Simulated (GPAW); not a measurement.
# NbRu (C2/m) in GPAW: equation of state

Aim: energy against volume of NbRu in PBEsol, for its equilibrium volume and stiffness.

Program: GPAW 26.7.0. These are calculated values, not measurements. Logs are shortened: lines on timing, memory, paths and dates and some standing lists are left out, and cuts for length are marked. The log counts tension as positive stress, the text compression.

## 1. The structure

Symmetry: C2/m, No. 12, monoclinic system. The conventional cell has a = 4.658 Å, b = 3.274 Å, c = 4.237 Å, α = 90.00°, β = 90.20°, γ = 90.00°. Ru (site symmetry 2/m) is surrounded by 4 Nb at 2.68 Å and 4 Ru at 2.85 Å. Around Nb (site symmetry 2/m) lie 4 Ru at 2.68 Å and 4 Nb at 2.85 Å.

The cell comes from a database or a generator and needn't be the stable form of this composition.

## 2. Equation of state, PBEsol

Contents of run.py:

```python
from ase import Atoms
from ase.eos import EquationOfState
from ase.io import Trajectory
from ase.units import GPa
from ase.parallel import parprint
from gpaw import GPAW, PW, setup_paths

setup_paths.insert(0, '.')

atoms = Atoms(['Ru', 'Nb'],
              cell=[[2.328933252, -1.637125, 0.0],
                    [2.328933252, 1.637125, 0.0],
                    [-0.0144865691, 0.0, 4.2370870204]],
              scaled_positions=[[0.5, 0.5, 0.5],
                                [0.0, 0.0, 0.0]],
              pbc=True)

traj = Trajectory('eos.traj', 'w')
volumes, energies = [], []
for x in [0.94, 0.96, 0.98, 1.0, 1.02, 1.04, 1.06]:
    a = atoms.copy()
    a.set_cell(atoms.cell * x**(1 / 3), scale_atoms=True)
    calc = GPAW(mode=PW(600),
                xc='PBEsol',
                kpts={'size': (10, 10, 6), 'gamma': True},
                occupations={'name': 'fermi-dirac', 'width': 0.05},
                nbands=28,
                convergence={'density': 1e-05, 'energy': 1e-05},
                maxiter=150,
                txt=f'eos-{x:.2f}.txt')
    a.calc = calc
    energies.append(a.get_potential_energy(force_consistent=True))
    volumes.append(a.get_volume())
    p = -a.get_stress()[:3].mean() / GPa
    calc.write(f'eos-{x:.2f}.gpw')
    traj.write(a)
    parprint(f'{x:.2f} {volumes[-1]:10.4f} A^3 {energies[-1]:14.6f} eV {p:9.3f} GPa', flush=True)

v0, e0, B = EquationOfState(volumes, energies, eos='birchmurnaghan').fit()
parprint(f'V0 = {v0:.4f} A^3, E0 = {e0:.6f} eV, B0 = {B / GPa:.2f} GPa')
```

Potentials or basis: PAW data sets generated in the run's folder for this functional, pw.

Started as:

```sh
gpaw-setup -f PBEsol Nb Ru
OMP_NUM_THREADS=1 mpirun -n 4 gpaw python run.py
```

The log of the run:

```text
__  _  _
 | _ |_)|_||  |
 |__||  | ||/\| - 26.7.0

Input parameters:
  mode=PW(ecut=600.0),
  convergence={'density': 1e-05, 'energy': 1e-05},
  kpts=MonkhorstPack(size=(10, 10, 6), gamma=True),
  maxiter=150,
  nbands=28,
  occupations=Occupations(name='fermi-dirac', width=0.05),
  xc=XC(name='PBEsol')

Diagonalizing LCAO Hamiltonian
Converting LCAO to pw mode

            Ru

       Nb

Atoms  # Å, Bohr magnetons
|   | symbol |        x |        y |        z |    initial magnetic moments |
|---|--------|----------|----------|----------|-----------------------------|
| 0 |     Ru | 2.274295 | 0.000000 | 2.075296 | ( 0.0000,  0.0000,  0.0000) |
| 1 |     Nb | 0.000000 | 0.000000 | 0.000000 | ( 0.0000,  0.0000,  0.0000) |

Unit cell  # Å
| periodic |         x |         y |        z |  lengths |    angles |
|----------|-----------|-----------|----------|----------|-----------|
|      yes |  2.281391 | -1.603705 | 0.000000 | 2.788658 | 90.160259 |
|      yes |  2.281391 |  1.603705 | 0.000000 | 2.788658 | 90.160259 |
|      yes | -0.014191 |  0.000000 | 4.150592 | 4.150616 | 70.210647 |

Number of symmetries: 4
Symmetry operations  # r_c * U_cc + t_c -> r_c
|   | kind |            matrix            |
|---|------|------------------------------|
| 0 |  E   |  1, 0, 0,  0, 1, 0,  0, 0, 1 |
| 1 |  σ   |  0, 1, 0,  1, 0, 0,  0, 0, 1 |
| 2 |  C2  |  0,-1, 0, -1, 0, 0,  0, 0,-1 |
| 3 |  i   | -1, 0, 0,  0,-1, 0,  0, 0,-1 |

BZ-sampling:
  Number of BZ points: 600
  Number of IBZ points: 172

  Monkhorst-Pack size: [10, 10, 6]
  Monkhorst-Pack shift: [0.05, 0.05, 0.08333333333333333]

K-points  # in reciprocal-cell coordinates
|     |                                coordinates |     weight |
|-----|--------------------------------------------|------------|
|   0 | (  0.00000000,   0.00000000,   0.00000000) | 0.00166667 |
|   1 | (  0.00000000,   0.00000000,   0.16666667) | 0.00333333 |
|   2 | (  0.00000000,   0.00000000,   0.33333333) | 0.00333333 |
|   3 | (  0.00000000,   0.00000000,   0.50000000) | 0.00166667 |
|   4 | (  0.10000000,  -0.10000000,   0.00000000) | 0.00333333 |
|   5 | (  0.10000000,  -0.10000000,   0.16666667) | 0.00666667 |
|   6 | (  0.10000000,  -0.10000000,   0.33333333) | 0.00666667 |
|   7 | (  0.10000000,  -0.10000000,   0.50000000) | 0.00333333 |
|   8 | (  0.10000000,   0.00000000,  -0.33333333) | 0.00666667 |
|   9 | (  0.10000000,   0.00000000,  -0.16666667) | 0.00666667 |
| ... |                                            |            |
| 171 | (  0.50000000,   0.50000000,   0.50000000) | 0.00166667 |

Plane wave coefficients: 1032
Cutoff: 600.0 eV

Spin-components: 1 (collinear spins)
Bands:           28
Projectors:      12
Spin-degeneracy: 2
Datatype:        complex128

Parallelization:
  kpt:    4
  domain: 1
  band:   1

Density:
  Valence electrons: 29.0
  Components: 1
  Grid points: [16 16 24]
  Charge: 0.0  # |e|

Potential:
  Grid points: [16 16 24]

species:
  Ru:
    name:    Ruthenium
    Z:       44.0
    valence: 16
    core:    28
    charge:  0.0  # [|e|]
    compensation charges:
      type: gauss
      rc: 0.39  # [Å]
      lmax: 2
    cutoffs:
      filter: 2.16  # [Å]
      core: 1.30  # [Å]
    projectors
    | kind |    occ | energy [eV] | rcut [Å] |
    |------|--------|-------------|----------|
    |   4s |  2.000 |     -76.260 |    1.281 |
    |   5s |  1.000 |      -4.265 |    1.281 |
    |   4p |  6.000 |     -46.387 |    1.286 |
    |   5p |  0.000 |      -0.866 |    1.286 |
    |   4d |  7.000 |      -5.218 |    1.254 |
    |    d |        |      21.994 |    1.254 |

    Using partial waves for Ru as LCAO basis

  Nb:
    name:    Niobium
    Z:       41.0
    valence: 13
    core:    28
    charge:  0.0  # [|e|]
    compensation charges:
      type: gauss
      rc: 0.40  # [Å]
      lmax: 2
    cutoffs:
      filter: 2.35  # [Å]
      core: 1.51  # [Å]
    projectors
    | kind |    occ | energy [eV] | rcut [Å] |
    |------|--------|-------------|----------|
    |   4s |  2.000 |     -58.318 |    1.323 |
    |   5s |  1.000 |      -4.011 |    1.323 |
    |   4p |  6.000 |     -34.497 |    1.323 |
    |   5p |  0.000 |      -1.086 |    1.323 |
    |   4d |  4.000 |      -3.056 |    1.244 |
    |    d |        |      24.155 |    1.244 |

    Using partial waves for Nb as LCAO basis

Reference energy: -227030.650744  # eV

eigensolver:
  PPCG
  Converge bands: occupied
  niter=2

density mixing:
  MSR1-Mixer
  Pratt-step length: 0.05
  Maximum mixing coefficient: 0.75
  Old densities: 10
  SVD Regularization: 0.005
  Good broyden scale: 1.0
  Trust region scale: 1.0
  Backstep threshold: 4.0
  History deletion threshold: 6.0
  Fourier metric: weight=20.0, sigma=0.015

occupation numbers:
  Fermi-Dirac:
    width: 0.0500  # eV

poisson solver:
  ecut: 4800.0  # eV

xc functional:
  name: PBEsol with 2 nearest neighbor stencil

convergence criteria:
- Maximum integral of absolute [dens]ity change: 1e-05 electrons / valence electron
- Maximum [total energy] change in last 3 cyles: 1e-05 eV / valence electron
- Maximum integral of absolute [eigenst]ate change: 4e-08 eV^2 / valence electron
maximum number of iterations: 150

SCF iterations
|iter     | |      energy | eigst |  dens |
|---------|-|-------------|-------|-------|
|iter:   1| |  -23.053750 | +0.17 |       |
|iter:   2| |  -22.750011 | -2.57 | -1.04 |
|iter:   3| |  -21.999698 | -1.73 | -1.09 |
|iter:   4| |  -21.612498 | -2.23 | -1.28 |
|iter:   5| |  -21.602549 | -3.76 | -1.96 |
|iter:   6| |  -21.601462 | -4.18 | -2.25 |
|iter:   7| |  -21.601428 | -5.54 | -3.01 |
|iter:   8| |  -21.601431c| -7.28 | -3.92 |
|iter:   9| |  -21.601433c| -7.98c| -4.20 |
|iter:  10| |  -21.601433c| -8.55c| -5.05c|

Converged in 10 steps
Energy contributions relative to reference atoms: (reference = -227030.650744)

Energy contributions:
  Kinetic:          -0.551448
  Coulomb:          -6.541697
  Zero:             -0.309460
  External:          0.000000
  Xc:              -14.190142
  Entropy:          -0.017370
  Spinorbit:         0.000000
  ----------------------------
  Free energy:     -21.610118
  Extrapolated:    -21.601433

dipole moment: (-16.681108, -0.000000, -15.221521)  # |e|*Ang

Fermi level: 13.012
Eigenvalues  # (at kpt = [0.000, 0.000, 0.000])
| band index |      eig [eV] | occ [0-2] |
|------------|---------------|-----------|
|          0 |       -59.629 |     2.000 |
|        ... |               |           |
|          7 |       -17.206 |     2.000 |
|          8 |         5.770 |     2.000 |
|          9 |         7.455 |     2.000 |
|         10 |         9.190 |     2.000 |
|         11 |        10.349 |     2.000 |
|         12 |        11.280 |     2.000 |
[... 8 lines left out ...]
|         21 |        26.208 |     0.000 |
|         22 |        28.273 |     0.000 |
|        ... |               |           |
|         27 |        37.794 |     0.000 |

No gap
No difference between direct/indirect transitions

Stress tensor  # eV/Ang^3
|         x |         y |         z |
|-----------|-----------|-----------|
| -0.009553 |  0.000000 | -0.001578 |
|  0.000000 | -0.025079 |  0.000000 |
| -0.001578 |  0.000000 | -0.030218 |

# Writing to eos-0.94.gpw (mode='')
```

Wall time 3.3 min (4 MPI ranks of Arm Neoverse V1, shared host); peak memory 0.3 GiB.

Results:

- Equilibrium volume: 15.40 Å³/atom
- Bulk modulus at fixed shape and positions: 248 GPa
- Pressure derivative of the bulk modulus: 4.4

Energy against volume, from the lowest point:
```csv
volume (Å³/atom),energy (meV/atom)
15.186,1.89
15.509,0.00
15.832,8.22
16.155,25.50
16.478,50.87
16.801,83.48
17.124,122.54
```

Caveat: the cell was scaled at fixed shape and fractional positions, which overstates the stiffness of a crystal with free parameters, most of all of layers and chains.
